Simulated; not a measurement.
Structures of Hf3N2: which is lowest?

Plane-wave DFT with scalar-relativistic PAW potentials, cutoff 420 eV, Γ-centred meshes chosen by cell and gap, Gaussian smearing with energies taken to zero width. Every cell was relaxed (cell and atoms) in a run of its own, within the symmetry of its start. Functional: LDA.

Relaxed structures (starts from databases or built by putting these elements on another compound's sites):
A. R-3m, 5 atoms in the computed cell, a = 3.169 Å, c = 22.928 Å; sites (symmetry × multiplicity) Hf -3m × 3 + 3m × 6, N 3m × 6; start: database
B. R3m, 5 atoms in the computed cell, a = 3.136 Å, c = 23.415 Å; sites (symmetry × multiplicity) Hf 3m × 3 + 3m × 3 + 3m × 3, N 3m × 3 + 3m × 3; start: database

Task: Rank them by energy. Could pressure change the order?

Result:
| structure | group | E − E(lowest) (meV/atom) | V (Å³/atom) | gap on mesh (eV) |
| --- | --- | --- | --- | --- |
| A | R-3m | 0.0 | 13.29 | 0.00 |
| B | R3m | 89 | 13.30 | 0.00 |

A is lowest, 89 meV/atom under B. The two lowest differ in volume by under 3 %, too little for a first-order estimate of what pressure does to that pair (other pairs aren't weighed here); with rigid cells even 3 % in favour of the higher one would need about 36 GPa. Other structures may lie lower than all of these, and vibrations aren't counted.

Spin-orbit coupling is left out, which matters for the bands of heavy elements.

Cost: of two timed runs behind this (LDA cell relaxation; inputs of 5 atoms), the shorter took 88 s of wall time and the longer 4.3 min, on 1 to 2 threads of Intel Xeon 6975P-C (Granite Rapids) or Intel Xeon Platinum 8488C (Sapphire Rapids). Launch command of the longer: `dft run input.yaml --threads 1 --pin off --max-ram 3072MiB --backend cpu --events-out ev --progress --plain --runs-dir out`. The hosts were shared, and the program was a development build.
